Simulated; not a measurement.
# SiRu (P2_13): equation of state

How stiff is SiRu in PBEsol, and what volume does it want? The cell is scaled to several volumes.

All numbers are computed with an electronic-structure code; they aren't measurements. Logs are shortened: lines on timing, memory, paths and dates and some standing lists are left out, and cuts for length are marked.

### Step 1. Starting point

It takes space group P2_13 (No. 198, cubic). The conventional cell has a = 4.709 Å, b = 4.709 Å, c = 4.709 Å, α = 90.00°, β = 90.00°, γ = 90.00°. Ru (site symmetry 3) has 7 Si at 2.38 to 2.70 Å as nearest neighbours. Si (site symmetry 3) is surrounded by 7 Ru at 2.38 to 2.70 Å.

The cell comes from a database or a generator and needn't be the stable form of this composition.

### Step 2. Single point, PBEsol, 12.27 Å³/atom (volume scaled by 0.94)

input.yaml reads:

```yaml
crystal:
  lattice:
    - [4.6124746258, 0.0, 0.0]
    - [0.0, 4.6124746258, 0.0]
    - [0.0, 0.0, 4.6124746258]
  atoms:
    - { symbol: Ru, position: [0.12940551, 0.12940551, 0.12940551] }
    - { symbol: Ru, position: [0.37059449, 0.87059449, 0.62940551] }
    - { symbol: Ru, position: [0.62940551, 0.37059449, 0.87059449] }
    - { symbol: Ru, position: [0.87059449, 0.62940551, 0.37059449] }
    - { symbol: Si, position: [0.83757773, 0.83757773, 0.83757773] }
    - { symbol: Si, position: [0.66242227, 0.16242227, 0.33757773] }
    - { symbol: Si, position: [0.33757773, 0.66242227, 0.16242227] }
    - { symbol: Si, position: [0.16242227, 0.33757773, 0.66242227] }
hamiltonian:
  xc: pbesol
  pseudopotentials: { kind: paw }
kpoints:
  mp_grid: { grid: [6, 6, 6] }
scf:
  occupations: { method: fermi_dirac, width: 0.05 }
output:
  forces: true
  stress: true
  eigenvalues: true
```

Potentials or basis: built-in PAW.

Run with:

```bash
dft run input.yaml --threads 4 --pin off --max-ram 11264MiB --backend cpu --events-out ev --progress --plain --runs-dir out
```

Log:

```text
Warning: RAYON_NUM_THREADS=4 ignored (pool sized by the plan → 4); use --threads N
Engine: dft, x86_64-unknown-linux-gnu
Pseudopotentials: kind: paw
Pseudopotential: Ru, paw, valence charge 16, recommended cutoff 420 eV (normal), Ru.paw
Pseudopotential: Si, paw, valence charge 4, recommended cutoff 420 eV (normal), Si.paw
Functional definition: PBEsol
  exchange = pbesol_x
  correlation = pbesol_c
Crystal: 8 atoms, lattice volume = 98.130 Å³
Basis set: ecut = 420 eV, 1935 PW (Γ), exchange–correlation on 64×64×64 points (8 copies of the dense FFT grid, shifted against one another)
Bands: 48, of which v1, the nominal top of the filled ones, is band 40 counted from 1 (39 counted from 0)
Symmetry: 12 space group operations
Space group: P213 (ITA 198), of the structure as read, at distance tolerance 4.6e-5 Å
k-points: 24 of 216 (time reversal used)
Non-local potential: Ru, projectors of the file, l = 0: 3, l = 1: 2, l = 2: 2, l = 3: 1
Non-local potential: Si, projectors of the file, l = 0: 2, l = 1: 2, l = 2: 2
PAW form: soft (Blöchl's): semilocal exchange-correlation on the pseudo side does not see the compensation charge
PAW frozen core: Ru, regenerated for the run's functional, and the local potential with it (the file was generated under x = pbe(κ = 0.804, μ = 0.2195149727645171), c = pbe(β = 0.06672455060314922))
PAW frozen core: Si, regenerated for the run's functional, and the local potential with it (the file was generated under x = pbe(κ = 0.804, μ = 0.2195149727645171), c = pbe(β = 0.06672455060314922))
PAW one-centre angular grid: Ru, 590 points (default); XC on 64 Gauss nodes
PAW one-centre angular grid: Si, 110 points (default); XC on 64 Gauss nodes
Initial density: superposition of atomic densities (neutral atoms: chi_scale 0, normalization atom), corrected by the library's trained network
Initial wavefunctions: pseudopotential atomic-orbital guess
Functional: x = pbesol(κ = 0.804, μ = 0.12345679012345678), c = pbesol(β = 0.046)
SCF iter   1: F=—  HF=-25757.407089 eV  |F-HF|=—  |Δ(HF+E_count)|=         —  Δρ=1.24e-2  dr2=9.64e-2  ethr=1.77e-3  ⟨swp⟩=6.2  Hψ=4383  notcnv=0  defer=4
preconditioner: auto → Resta (q_TF=auto, 2.637 Å⁻¹)  ε∞=13.8  [insulator: Δε(μ)=0.326 eV  Ē_g=7.257 eV  σ=0.050 eV  W_gap=0.92  n_scr=26 (ndim 8)  ℏωp=26.0 eV  f_vac=0.000  D(μ)=0.49/eV (n_scr^D=0)  ε∞_Penn≈13.8]
SCF iter   2: F=—  HF=-25757.385000 eV  |F-HF|=—  |Δ(HF+E_count)|=   2.21e-2  Δρ=5.76e-3  dr2=1.89e-2  ethr=1.21e-4  ⟨swp⟩=2.4  Hψ=1689  notcnv=0  defer=38
SCF iter   3: F=—  HF=-25757.380557 eV  |F-HF|=—  |Δ(HF+E_count)|=   4.44e-3  Δρ=8.79e-4  dr2=5.14e-4  ethr=2.36e-5  ⟨swp⟩=2.3  Hψ=1740  notcnv=0  defer=38
SCF iter   4: F=—  HF=-25757.380478 eV  |F-HF|=—  |Δ(HF+E_count)|=   7.89e-5  Δρ=1.24e-4  dr2=1.61e-5  ethr=6.43e-7  ⟨swp⟩=2.2  Hψ=1994  notcnv=0  defer=38
SCF iter   5: F=—  HF=-25757.380531 eV  |F-HF|=—  |Δ(HF+E_count)|=   5.24e-5  Δρ=2.87e-5  dr2=5.77e-7  ethr=2.01e-8  ⟨swp⟩=2.1  Hψ=1902  notcnv=0  defer=38
SCF iter   6: F=-25757.380531 eV  HF=-25757.380531 eV  |F-HF|=1.80e-8  |Δ(HF+E_count)|=   1.27e-7  Δρ=7.15e-6  dr2=3.88e-8  ethr=1.25e-10  ⟨swp⟩=9.0  Hψ=5031  notcnv=0
SCF 1 converged in 6 iterations: F = -25757.380531 eV  dr2 = 3.88e-8
SCF converged after 6 iterations
Free energy (F): -25757.380531 eV
Harris-Foulkes:  -25757.380531 eV  (|F-HF|=1.80e-8)
Internal energy: -25757.372208 eV  (E = F + TS)
E sigma→0 (E₀):  -25757.376369 eV
Entropy (-TS):   -0.008323 eV (-1.040 meV/atom)
Fermi energy:    19.545756 eV
--- Per-component energies (eV) ---
  E_band       = -268.131869
  E_kinetic    = 2261.946768
  E_local      = -6772.547964  (includes V_loc(G=0)·N_el)
  E_nonlocal   = 1484.443216
  E_hartree    = 2413.812091
  E_xc         = -994.679143
  E_vxc        = -1165.898601  (∫ρ·V_xc dr)
  E_paw        = -15596.725227  (= ΣΔE_a)
  E_vpaw       = -903.685462  (= ΣTr[D̂ρ^β])
  E_aug_tail   = -0.000642  (compensation charges beyond the density's cutoff)
  E_ewald      = -8554.760734
  E_core_change = 1.139427  (= ΣΔE_core)
  E_smearing   = -0.008323  (= −TS)
  E_closure    = 0.000000  (closes the sum)
  Σ components = -25757.380531   (vs F -25757.380531, Δ=0.00e0)
--- Forces (eV/Å), atoms counted from 1 ---
  atom   1  Ru     0.28809982     0.28809982     0.28809982
  atom   2  Ru    -0.28809982    -0.28809982     0.28809982
  atom   3  Ru     0.28809982    -0.28809982    -0.28809982
  atom   4  Ru    -0.28809982     0.28809982    -0.28809982
  atom   5  Si     0.15279693     0.15279693     0.15279693
  atom   6  Si    -0.15279693    -0.15279693     0.15279693
  atom   7  Si     0.15279693    -0.15279693    -0.15279693
  atom   8  Si    -0.15279693     0.15279693    -0.15279693
  max |Σ_I F_I| component: 8.33e-17 eV/Å
--- Stress (GPa, compression-positive) ---
       15.511146       0.000000      -0.000000
        0.000000      15.511146      -0.000000
       -0.000000       0.000000      15.511146
  P = ⅓ Tr σ = 15.5111 GPa (155.111 kbar)
--- Band table (eV; the first three rows and the last of 24) ---
  k-point 0: bands = ["-53.2482", "-53.1816", "-53.1816", "-53.1816", "-23.5520", "-23.5520", "-23.5520", "-23.3830", "-23.3830", "-23.3830", "-23.3231", "-23.1843", "-23.1843", "-23.1033", "-23.1033", "-23.1033", "6.4590", "10.7461", "10.7461", "10.7461", "13.6414", "13.6414", "13.6414", "14.4778", "14.5879", "14.5879", "14.5879", "15.4521", "15.4521", "15.4544", "15.4544", "15.4544", "16.8068", "16.8068", "16.8068", "18.9364", "18.9364", "18.9364", "19.1170", "19.1170", "20.6132", "20.6132", "20.6132", "22.9180", "22.9180", "22.9180", "24.2641", "24.2641"]
  k-point 1: bands = ["-53.2448", "-53.1924", "-53.1805", "-53.1753", "-23.5799", "-23.5580", "-23.5114", "-23.4206", "-23.3972", "-23.3325", "-23.3298", "-23.1818", "-23.1712", "-23.1130", "-23.1123", "-23.0999", "6.6706", "10.0771", "10.7716", "11.2593", "12.8698", "13.8100", "14.1453", "14.2074", "14.3348", "14.6668", "15.1721", "15.2591", "15.3159", "15.4667", "15.6432", "15.6628", "16.5369", "16.9261", "17.1357", "18.4509", "18.5315", "18.9883", "19.1094", "19.4248", "20.1483", "20.4650", "21.1580", "22.6158", "22.8223", "23.0881", "23.8326", "24.2892"]
  k-point 2: bands = ["-53.2354", "-53.2065", "-53.1778", "-53.1734", "-23.5909", "-23.5723", "-23.4710", "-23.4302", "-23.4258", "-23.3594", "-23.2705", "-23.1832", "-23.1443", "-23.1330", "-23.1242", "-23.1047", "7.2758", "9.1901", "10.8791", "11.4217", "12.5298", "13.5671", "14.2219", "14.2568", "14.5091", "14.7498", "15.1785", "15.3309", "15.4683", "15.4959", "15.9274", "16.1047", "16.5318", "16.9223", "17.1716", "17.5983", "18.3503", "18.7109", "19.1591", "19.3749", "19.8641", "20.0989", "21.6315", "22.4268", "22.4693", "23.1026", "23.7513", "24.4460"]
  k-point 23: bands = ["-53.1982", "-53.1982", "-53.1982", "-53.1982", "-23.5401", "-23.5401", "-23.5401", "-23.5401", "-23.3146", "-23.3146", "-23.3146", "-23.3146", "-23.0997", "-23.0997", "-23.0997", "-23.0997", "10.1023", "10.1023", "10.1023", "10.1023", "12.9193", "12.9193", "12.9193", "12.9193", "14.9572", "14.9572", "14.9572", "14.9572", "15.1423", "15.1423", "15.1423", "15.1423", "17.8156", "17.8156", "17.8156", "17.8156", "18.2839", "18.2839", "18.2839", "18.2839", "20.2154", "20.2154", "20.2154", "20.2154", "23.9534", "23.9534", "23.9534", "23.9534"]
```

Wall time 2 s (4 threads of Intel Xeon 6975P-C (Granite Rapids), shared host); peak memory 0.46 GiB.

What came out:

- Free energy: -25757.3805 eV
- Pressure: 15.5 GPa
- Largest force: 0.499 eV/Å
- Band gap on the k mesh: 0.28 eV, indirect (least direct gap 0.35 eV)

Caveat: the PAW data sets come from PBE, with cores solved anew for the run's functional, which leaves a small shift of forces and pressure.

### Step 3. Single point, PBEsol, 12.53 Å³/atom (volume scaled by 0.96)

input.yaml: that of step 2 with these lines changed.

```diff
@@ -2,5 +2,5 @@
   lattice:
-    - [4.6124746258, 0.0, 0.0]
-    - [0.0, 4.6124746258, 0.0]
-    - [0.0, 0.0, 4.6124746258]
+    - [4.6449579117, 0.0, 0.0]
+    - [0.0, 4.6449579117, 0.0]
+    - [0.0, 0.0, 4.6449579117]
   atoms:
@@ -25 +25,5 @@
   eigenvalues: true
+  write_density: true
+  write_potential: true
+  elf: true
+  volumetric_format: npy
```

Potentials or basis: built-in PAW.

Run with:

```bash
dft run input.yaml --threads 4 --pin off --max-ram 11264MiB --backend cpu --events-out ev --progress --plain --runs-dir out
```

It took 1.6 s on 4 threads of Intel Xeon 6975P-C (Granite Rapids), shared host; peak memory 0.49 GiB.

It converged, with:

* Free energy: -25757.5384 eV
* Pressure: 8.8 GPa
* Largest force: 0.336 eV/Å
* Band gap on the k mesh: 0.28 eV, indirect (least direct gap 0.34 eV)

Caveat: the PAW data sets come from PBE, with cores solved anew for the run's functional, which leaves a small shift of forces and pressure.

### Step 4. Single point, PBEsol, 12.79 Å³/atom (volume scaled by 0.98)

input.yaml: that of step 3 with these lines changed.

```diff
@@ -2,5 +2,5 @@
   lattice:
-    - [4.6449579117, 0.0, 0.0]
-    - [0.0, 4.6449579117, 0.0]
-    - [0.0, 0.0, 4.6449579117]
+    - [4.6769931165, 0.0, 0.0]
+    - [0.0, 4.6769931165, 0.0]
+    - [0.0, 0.0, 4.6769931165]
   atoms:
@@ -25,5 +25 @@
   eigenvalues: true
-  write_density: true
-  write_potential: true
-  elf: true
-  volumetric_format: npy
```

Run with:

```bash
dft run input.yaml --threads 4 --pin off --max-ram 11264MiB --backend cpu --events-out ev --progress --plain --runs-dir out
```

It took 1.3 s on 4 threads of Intel Xeon 6975P-C (Granite Rapids), shared host; peak memory 0.47 GiB.

It converged, with:

```yaml
Free_energy: -25757.6141 eV
Pressure: 2.9 GPa
Largest_force: 0.186 eV/Å
Band_gap_on_the_k_mesh: 0.27 eV, indirect (least direct gap 0.33 eV)
```

Caveat: the PAW data sets come from PBE, with cores solved anew for the run's functional, which leaves a small shift of forces and pressure.

(Part 1 of 2 ends here.)
